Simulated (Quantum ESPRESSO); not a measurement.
GdSe under changes of volume

One of the cells (24.025 Å³/atom); the others are scaled copies at fixed shape and fractional positions:

```
Gd Se
1.0
     0.00000    2.88550    2.88550
     2.88550    0.00000    2.88550
     2.88550    2.88550    0.00000
Gd Se
1 1
Direct
  0.00000 0.00000 0.00000
  0.50000 0.50000 0.50000
```

- Program: Quantum ESPRESSO 7.5
- Functional: PBEsol
- Potentials or basis: SSSP 1.3 efficiency PBE
- Cutoff: 748 eV
- Density cutoff: 5987 eV
- k mesh: 8 × 8 × 8
- Occupations: fermi-dirac, width 0.05 eV
- Spin: collinear spin, ferromagnetic start
- Starting moments: [7.0, 0.0] μB

| volume (Å³/atom) | energy over the lowest point (meV/atom) | pressure (GPa) |
| --- | --- | --- |
| 22.583 | ? | ? |
| 23.064 | 6.31 | 2.9 |
| 23.544 | 0.56 | 1.0 |
| 24.025 | 0.00 | -0.6 |
| 24.505 | 4.08 | -2.0 |
| 24.986 | 12.30 | -3.3 |
| 25.466 | 24.23 | -4.5 |

Task: What does the run at 22.583 Å³/atom give?

Result: Energy over the lowest point 17.85 meV/atom; pressure 4.9 GPa.

Worked out: A Birch-Murnaghan fit of order 3 (a polynomial in V^(-2/3)) to the other rows has its minimum at 23.84 Å³/atom with B0 = V·E''(V) = 80 GPa and B' = 4.6. It gives 17.88 meV/atom at 22.583 Å³/atom, against the run's 17.85, and -dE/dV = 4.9 GPa, against 4.9.

Energies are extrapolated to zero smearing.

Caveats: the potentials were made for another functional, which shifts forces and pressure; a cell with one magnetic atom can't hold antiferromagnetic order, which such compounds often take; without U or exact exchange the f levels are misplaced, which can shift volumes.

Cost: 7 timed runs behind this (PBEsol single point; inputs of 2 atoms) needed 97 s to 1.9 min of wall time each (median 1.8 min), on 2 MPI ranks of Arm Neoverse V1. Launch command: `OMP_NUM_THREADS=1 mpirun -n 2 pw.x -nk 2 -in pw.in > pw.out`. The hosts were shared with other jobs, which can slow a run.
